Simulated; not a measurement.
Pressure against volume: CuCl

```cif
data_structure
_symmetry_space_group_name_H-M 'P6_3mc'
_symmetry_Int_Tables_number 186
_cell_length_a 3.9100
_cell_length_b 3.9100
_cell_length_c 6.4200
_cell_angle_alpha 90.000
_cell_angle_beta 90.000
_cell_angle_gamma 120.000
_cell_volume 85.00
loop_
_atom_site_label
_atom_site_type_symbol
_atom_site_symmetry_multiplicity
_atom_site_Wyckoff_symbol
_atom_site_fract_x
_atom_site_fract_y
_atom_site_fract_z
_atom_site_occupancy
Cu1 Cu 2 b 0.33333 0.66667 0.00000 1
Cl1 Cl 2 b 0.33333 0.66667 0.38500 1
```

The runs use the primitive cell with vectors (3.910, 0.000, 0.000), (-1.955, 3.386, 0.000), (0.000, 0.000, 6.420) Å, to which the k mesh refers.

The cell comes from COD entry 9008865, which wasn't checked; take it as a given geometry.

Theory: DFT, PBEsol, all-electron LAPW, scalar-relativistic.

For LAPW: a Γ-centred 12×12×7 k mesh, Fermi–Dirac smearing of 0.03 eV, basis error target 0.5 meV/atom, no spin polarisation.

The cell above is scaled evenly, with fractional coordinates and shape held.

```tsv
V/V(cell)	V (Å³/atom)	P, LAPW (GPa)	gap on the k mesh, LAPW (eV)
0.9400	19.975	-3.71	0.44
0.9600	20.400	-4.55	0.40
0.9800	20.825	-5.26	0.37
0.9900	21.038	-5.59	0.35
1.0000	21.250	-5.89	0.34
1.0100	21.463	-6.16	0.33
1.0200	21.675	-6.42	0.31
1.0400	22.100	-6.88	0.29
1.0600	22.525	-7.28	0.27
```

Run times: 9 timed runs behind this (inputs of 4 atoms) took 53 s to 4.1 min of wall time each (median 3.5 min), on one thread of AMD EPYC 9R45 (Zen 5) or Arm Neoverse V1. Launch command: `dft run input.yaml --threads 1 --pin off --max-ram 4096MiB --backend cpu --events-out ev --progress --plain --runs-dir out`. The hosts were shared, so the times are rough. The program was a development build.
